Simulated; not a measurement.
Crystal: VO2.

```
V O
1.0
     5.43648    0.00000    0.00000
     0.00000    4.50496    0.00000
    -2.03680    0.00000    5.03763
V O
4 8
Direct
  0.24917 0.00422 0.24518
  0.75083 0.50422 0.25482
  0.75083 0.99578 0.75482
  0.24917 0.49578 0.74518
  0.40081 0.29863 0.10095
  0.59919 0.79863 0.39905
  0.59919 0.70137 0.89905
  0.40081 0.20137 0.60095
  0.10015 0.79831 0.90094
  0.89985 0.29831 0.59906
  0.89985 0.20169 0.09906
  0.10015 0.70169 0.40094
```

The cell is a database's computed one.

Program: an electronic-structure code. Alike in all runs: spin collinear, ferromagnetic start; cell as given; k mesh 5 × 6 × 5; smearing fermi-dirac 0.05 eV. Hardware: 2 threads of AMD EPYC 9B45 (Zen 5), with other jobs on the host.

**Question.** Order these runs on this cell by their wall time, lowest first.
A. task single point; level PBE; potentials or basis built-in PAW; cutoff (eV) 350
B. task band structure; level PBE; potentials or basis built-in PAW polarizable; cutoff (eV) 420; points for each segment of the path 10
C. task band structure; level PBE+U; potentials or basis built-in PAW; U V d U = 5 eV; cutoff (eV) 420; points for each segment of the path 10; hubbard projectors ortho-atomic (the default); double counting fll (the default)

**Answer.** A (10 s), B (26 s), C (160 s).

Caveats: the magnetic or orbital state may not be the lowest (some runs); the cutoff lies under the one recommended for these potentials (some runs).
